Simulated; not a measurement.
The system is LiCu2P2.

```
Cu P Li
1.0
    -1.94350    1.94350    4.77500
     1.94350   -1.94350    4.77500
     1.94350    1.94350   -4.77500
Cu P Li
2 2 1
Direct
  0.25000 0.75000 0.50000
  0.75000 0.25000 0.50000
  0.61200 0.61200 0.00000
  0.38800 0.38800 0.00000
  0.00000 0.00000 0.00000
```

Base run:

```yaml
Program: an electronic-structure code
Functional: r2SCAN
Potentials_or_basis: built-in PAW
Cutoff: "500 eV (not typed: the program's choice for these potentials)"
k_mesh: 10 × 10 × 10
Occupations: fermi-dirac, width 0.05 eV
Spin: no spin polarisation
Hubbard_terms: Cu d U = 8 eV
```

Its results: band gap on the k mesh none (metal or under the smearing width); pressure 0.6 GPa; largest force 0.517 eV/Å.

The run is repeated on the same cell with these changes: hubbard terms from Cu d U = 8 eV to Cu d U = 1 eV. What comes out?

Band gap on the k mesh none (metal or under the smearing width); pressure -1.8 GPa; largest force 0.178 eV/Å.

Caveats: U without spin polarisation on a metal has little footing; the PAW data sets come from PBE, with cores solved anew for the run's functional, which leaves a small shift of forces and pressure; the U is typed as a test and isn't derived for this compound.

Of two timed runs behind this (r2SCAN+U band structure; inputs of 5 atoms), the shorter took 16 s of wall time and the longer 17 s, on 2 threads of Intel Xeon 6975P-C (Granite Rapids). The hosts were shared, so the times are rough. The program was a development build.
